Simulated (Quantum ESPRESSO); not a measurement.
**HgS under changes of volume**

One of the cells (25.047 Å³/atom); the others are scaled copies at fixed shape and fractional positions:

```
CELL_PARAMETERS angstrom
0.00000 2.92585 2.92585
2.92585 0.00000 2.92585
2.92585 2.92585 0.00000
ATOMIC_POSITIONS crystal
Hg 0.00000 0.00000 0.00000
S 0.75000 0.75000 0.75000
```

Measurements of this composition are mostly on another form, of space group No. 152.

* Program: Quantum ESPRESSO 7.5
* Functional: PW86PBE
* Potentials or basis: PseudoDojo 0.4.1 SR PBE standard
* Cutoff: 898 eV
* Density cutoff: 3592 eV
* k mesh: 8 × 8 × 8
* Occupations: fermi-dirac, width 0.05 eV
* Spin: no spin polarisation

| volume (Å³/atom) | energy over the lowest point (meV/atom) | pressure (GPa) |
| --- | --- | --- |
| 23.544 | 133.36 | 12.3 |
| 24.045 | ? | ? |
| 24.546 | 68.78 | 8.5 |
| 25.047 | 44.84 | 6.8 |
| 25.548 | 25.71 | 5.4 |
| 26.049 | 10.91 | 4.1 |
| 26.550 | 0.00 | 2.9 |

Problem. What does the run at 24.045 Å³/atom give?

Solution. Energy over the lowest point 98.09 meV/atom; pressure 10.3 GPa.

Worked out: A Birch-Murnaghan fit of order 3 (a polynomial in V^(-2/3)) to the other rows has no minimum within the range. It gives 98.08 meV/atom at 24.045 Å³/atom, against the run's 98.09, and -dE/dV = 10.3 GPa, against 10.3.

Energies are extrapolated to zero smearing.

Caveats: the potentials were made for another functional, which shifts forces and pressure.

Cost: 7 timed runs behind this (PW86PBE single point; inputs of 2 atoms) needed 17 to 36 s of wall time each (median 30 s), on one thread of AMD EPYC 7B13 (Zen 3). Launch command: `OMP_NUM_THREADS=1 pw.x -in pw.in > pw.out`. The hosts were shared with other jobs.
